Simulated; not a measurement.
# BRh2: one candidate structure

Where does BRh2 go from the start given, structure reported for this formula (Pnma, No. 62)?

Method: DFT PBE, scalar-relativistic, plane waves, PAW.

## Step 1: The system as given

It takes space group Pnma (No. 62, orthorhombic). Conventional cell: a = 5.420 Å, b = 3.980 Å, c = 7.440 Å, α = 90.00°, β = 90.00°, γ = 90.00°. Around B (site symmetry m) lie 9 Rh at 2.37 to 2.81 Å. Around Rh (site symmetry m) lie 4 B at 2.37 to 2.45 Å. Around Rh (site symmetry m) lie 5 B at 2.49 to 2.81 Å and 8 Rh at 2.75 to 2.91 Å.

Structure file:

```
B Rh
1.0
     5.42000    0.00000    0.00000
     0.00000    3.98000    0.00000
     0.00000    0.00000    7.44000
B Rh
4 8
Direct
  0.73000 0.25000 0.60000
  0.77000 0.75000 0.10000
  0.23000 0.25000 0.90000
  0.27000 0.75000 0.40000
  0.16700 0.25000 0.57700
  0.33300 0.75000 0.07700
  0.66700 0.25000 0.92300
  0.83300 0.75000 0.42300
  0.02600 0.25000 0.20000
  0.47400 0.75000 0.70000
  0.52600 0.25000 0.30000
  0.97400 0.75000 0.80000
```

## Step 2: Quick check of gap, pressure and forces

The input, input.yaml:

```yaml
crystal:
  lattice:
    - [5.42, 0.0, 0.0]
    - [0.0, 3.98, 0.0]
    - [0.0, 0.0, 7.44]
  atoms:
    - { symbol: B, position: [0.73, 0.25, 0.6] }
    - { symbol: B, position: [0.77, 0.75, 0.1] }
    - { symbol: B, position: [0.23, 0.25, 0.9] }
    - { symbol: B, position: [0.27, 0.75, 0.4] }
    - { symbol: Rh, position: [0.167, 0.25, 0.577] }
    - { symbol: Rh, position: [0.333, 0.75, 0.077] }
    - { symbol: Rh, position: [0.667, 0.25, 0.923] }
    - { symbol: Rh, position: [0.833, 0.75, 0.423] }
    - { symbol: Rh, position: [0.026, 0.25, 0.2] }
    - { symbol: Rh, position: [0.474, 0.75, 0.7] }
    - { symbol: Rh, position: [0.526, 0.25, 0.3] }
    - { symbol: Rh, position: [0.974, 0.75, 0.8] }
basis:
  ecutwfc: 420
kpoints:
  mp_grid: { grid: [4, 4, 4] }
hamiltonian:
  xc: pbe
scf:
  occupations: { method: gaussian, width: 0.1 }
  lower_state_search: "off"
output:
  forces: true
  stress: true
  eigenvalues: true
```

Run with:

```
$ dft run input.yaml --threads 1 --pin off --max-ram 2560MiB --backend cpu --events-out ev --progress --plain --runs-dir out
```

What it wrote (excerpt; [...] marks lines left out):

```text
[...]
SCF converged after 6 iterations
Free energy (F): -51845.201082 eV
[...]
E sigma→0 (E₀):  -51845.181177 eV
Entropy (-TS):   -0.039809 eV (-3.317 meV/atom)
Fermi energy:    16.371048 eV
[...]
--- Forces (eV/Å), atoms counted from 1 ---
  atom   1  B      0.26261426     0.00000000    -0.10222716
  atom   2  B     -0.26261426    -0.00000000    -0.10222716
  atom   3  B      0.26261426     0.00000000     0.10222716
  atom   4  B     -0.26261426    -0.00000000     0.10222716
  atom   5  Rh    -0.80369331     0.00000000    -0.19139257
  atom   6  Rh     0.80369331    -0.00000000    -0.19139257
  atom   7  Rh    -0.80369331     0.00000000     0.19139257
  atom   8  Rh     0.80369331    -0.00000000     0.19139257
[...]
--- Stress (GPa, compression-positive) ---
      -28.143707       0.000000       0.000000
        0.000000     -29.947343       0.000000
        0.000000       0.000000     -33.608775
  P = ⅓ Tr σ = -30.5666 GPa (-305.666 kbar)
--- Band table (eV; the first three rows and the last of 27) ---
[...]
```

It took 9.6 s on 1 thread of Intel Xeon 6975P-C (Granite Rapids), shared host; peak memory 0.59 GiB.

Read-out: pressure -30.6 GPa, largest force 1.09 eV/Å, gap on this mesh none (metal). With stress or forces this large, a rough relaxation on a coarse mesh goes ahead of the careful one.

[end of part 1 of 3]
